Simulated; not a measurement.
**Calculated gradients around a point defect for GaN with an N vacancy**

Defect: an N vacancy, cell charge +1, 47 atoms; a supercell of GaN (wurtzite type, P6_3mc) built from an entry of the Crystallography Open Database (COD), with the ions relaxed around the defect (PBE).

```xyz
47
Lattice="6.3600 0.0000 0.0000 -4.7700 8.2619 0.0000 0.0000 0.0000 10.3320" Properties=species:S:1:pos:R:3 pbc="T T T"
Ga   -0.0011    1.8355   -0.0003
Ga    0.0002    1.8365    5.1780
Ga   -1.5977    4.5948   -0.0149
Ga   -1.5900    4.5910    5.1614
Ga   -3.1827    7.3327   -0.0146
Ga   -3.1837    7.3398    5.1616
Ga    3.1800    1.8494   -0.0127
Ga    3.1807    1.8426    5.1589
Ga    1.5966    4.5908   -0.0150
Ga    1.5895    4.5860    5.1632
Ga    0.0025    7.3346   -0.0137
Ga    0.0039    7.3436    5.1631
Ga    1.5909    0.9128    2.5746
Ga    1.5870    0.9177    7.7471
Ga   -0.0031    3.6654    2.5730
Ga   -0.0007    3.6686    7.7489
Ga   -1.5831    6.4362    2.5866
Ga   -1.5890    6.4277    7.7370
Ga    4.7773    0.9232    2.5733
Ga    4.7730    0.9193    7.7471
Ga    3.1796    3.6801    2.5910
Ga    3.1803    3.6731    7.7347
Ga    1.5838    6.4169    2.5873
Ga    1.5890    6.4246    7.7370
N     0.0004    1.8356    7.1181
N    -1.5860    4.5829    1.9383
N    -1.5839    4.5882    7.1087
N    -3.1929    7.3470    1.9382
N    -3.1807    7.3489    7.1092
N     3.1805    1.8458    1.9386
N     3.1797    1.8290    7.1106
N     1.5828    4.5684    1.9368
N     1.5835    4.5854    7.1095
N     0.0141    7.3611    1.9373
N     0.0007    7.3518    7.1098
N     1.5799    0.9251    4.5064
N     1.5834    0.9219    9.7220
N    -0.0012    3.6555    4.5057
N    -0.0016    3.6613    9.7206
N    -1.5878    6.4300    4.5248
N    -1.5888    6.4285    9.6908
N     4.7811    0.9273    4.5062
N     4.7757    0.9226    9.7204
N     3.1807    3.6740    4.5289
N     3.1806    3.6734    9.6849
N     1.5880    6.4206    4.5262
N     1.5887    6.4221    9.6882
```

Sites (sets of like atoms) are named by element and the number of their first atom in this list.

The vacancy sits at fractional position (0.1667, 0.2222, 0.1875).

Method: Kohn–Sham DFT, PBE, plane waves and PAW, scalar-relativistic, collinear spin, 420 eV cutoff, Γ-centred 4×3×2 k-points, Fermi–Dirac smearing 0.01 eV, cell charge +1. Start moments as typed (μB): 0.5 0 0 0 0 0 0 0 0 0 0 0 0.5 0 0.5 0 0 0 0.5 0 0 0 0 0 0 0 0 0 0 0 0 0 0 0 0 0 0 0 0 0 0 0 0 0 0 0 0 by atom.

V_zz is the principal component of the electric field gradient with the largest magnitude, η = (V_xx − V_yy)/V_zz and C_Q = eQV_zz/h.

Moments used: Q(69Ga) = 171.0 mb; Q(14N) = 20.44 mb.

The last gradient column comes from a run on the pure host: its own cell of 4 atoms at the same lattice, PBE, 12×12×7 k-points, ions relaxed with PBE. Small differences can come from the two k-meshes. Its pressure is 7 GPa.

(1) What gradients do the nuclei at and around the defect feel?

## Answers

(1) The start moments die out, and the cell ends without spin.

```
site  atoms alike  distance (Å)  V_zz (10²¹ V/m²)     η  C_Q (MHz)  V_zz (η) in the pure host
Ga19            1          1.93             11.63  0.15       48.1                0.42 (0.00)
Ga15            1          1.94             12.33  0.02       51.0                0.42 (0.00)
 Ga1            1          1.94             13.63  0.01       56.4                0.42 (0.00)
Ga13            1          1.95             11.95  0.13       49.4                0.42 (0.00)
 N39            1          3.13              1.41  0.06      0.699               0.024 (0.00)
 N37            1          3.14              1.39  0.15      0.686               0.024 (0.00)
 N43            1          3.14              1.38  0.16      0.684               0.024 (0.00)
 N38            1          3.15              1.33  0.09      0.656               0.024 (0.00)
 N42            1          3.15              1.33  0.12      0.656               0.024 (0.00)
 N36            1          3.15              1.31  0.08      0.649               0.024 (0.00)
 N32            1          3.16              1.26  0.17      0.621               0.024 (0.00)
 N34            1          3.16              1.29  0.20      0.635               0.024 (0.00)
 N31            1          6.06              0.38  0.50      0.186               0.024 (0.00)
Ga18            1          6.64              0.86  0.09       3.54                0.42 (0.00)
```

The nearest sites are listed, then the nearest (where missing) and the farthest of each element: 14 of 47 sites, with |V_zz| up to 2.27 on the others.

Against the pure host, among the host's own atoms, the gradient tensor moves most on Ga1 at 1.94 Å, by 13.22 along its most changed direction (V_zz from 0.42 to 13.63); on Ga18, the farthest listed (6.64 Å), it moves by 0.44. On Ga19, Ga15 and Ga13 the largest value lies along another axis than in the host, so the two V_zz can't be compared directly.

The defect repeats with the cell of 47 atoms, so it feels its images. N31 and Ga18 lie about as near to a second image as to the first, so V_zz and η there (zeros too) aren't those beside a lone defect. The shape of the repeated cell lowers the symmetry of the defect's site from 3m to 1, so η and the spread among like neighbours partly reflect the cell. A uniform background compensates the cell's charge. The cell keeps the host's lattice, and with the defect in it the PBE pressure is 7 GPa (in a charged cell this depends on the convention for the mean potential).

Of two timed runs behind this (inputs of 4 to 47 atoms), the shorter took 47 s of wall time and the longer 14 min, on 1 to 4 threads of Arm Neoverse N1 or Arm Neoverse V1. Launch command of the longer: `dft run input.yaml --threads 4 --pin off --max-ram 10240MiB --backend cpu --events-out ev --progress --plain --runs-dir out`. The machines were shared, and the program was a development build.
